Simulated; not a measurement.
# VSe: the cost of one run

Method: DFT LDA without U, plane waves, PAW.

## (1) The structure to begin with

Symmetry: P6_3/mmc, No. 194, hexagonal system. Conventional cell: a = 3.582 Å, b = 3.582 Å, c = 5.992 Å, α = 90.00°, β = 90.00°, γ = 120.00°. V (site symmetry -3m) is surrounded by 6 Se at 2.55 Å. Around Se (site symmetry -6m2) lie 6 V at 2.55 Å.

Structure file:

```cif
data_structure
_symmetry_space_group_name_H-M 'P6_3/mmc'
_symmetry_Int_Tables_number 194
_cell_length_a 3.5820
_cell_length_b 3.5820
_cell_length_c 5.9920
_cell_angle_alpha 90.000
_cell_angle_beta 90.000
_cell_angle_gamma 120.000
_cell_volume 66.58
loop_
_atom_site_label
_atom_site_type_symbol
_atom_site_symmetry_multiplicity
_atom_site_Wyckoff_symbol
_atom_site_fract_x
_atom_site_fract_y
_atom_site_fract_z
_atom_site_occupancy
V1 V 2 a 0.00000 0.00000 0.00000 1
Se1 Se 2 c 0.33333 0.66667 0.25000 1
```

An earlier series on this cell reached its lowest free state from «ferromagnetic start, free, symmetry kept, no search», perhaps among other starts.

## (2) No spin polarisation

Contents of input.yaml:

```yaml
crystal:
  lattice:
    - [3.5819995, 0.0, 0.0]
    - [-1.79099975, 3.10210256, 0.0]
    - [0.0, 0.0, 5.99200133]
  atoms:
    - { symbol: V, position: [0.0, 0.0, 0.0] }
    - { symbol: V, position: [0.0, 0.0, 0.5] }
    - { symbol: Se, position: [0.3333333333, 0.6666666667, 0.25] }
    - { symbol: Se, position: [0.6666666667, 0.3333333333, 0.75] }
basis:
  ecutwfc: 420
  ecutrho_ratio: 4
kpoints:
  mp_grid: { grid: [6, 6, 3] }
hamiltonian:
  xc: lda
scf:
  occupations: { method: gaussian, width: 0.05 }
  lower_state_search: "off"
  max_iter: 150
output:
  forces: true
  stress: true
  eigenvalues: true
  populations: true
  hubbard: { sites: [{ site: 0, l: d }, { site: 1, l: d }] }
```

Command:

```sh
dft run input.yaml --threads 2 --pin off --max-ram 3072MiB --backend cpu --events-out ev --progress --plain --runs-dir out
```

**Question.** How long does this run take on 2 threads of Arm Neoverse V2, shared host, and how much memory does it need?

About 1.2 s, with a peak of 0.34 GiB.
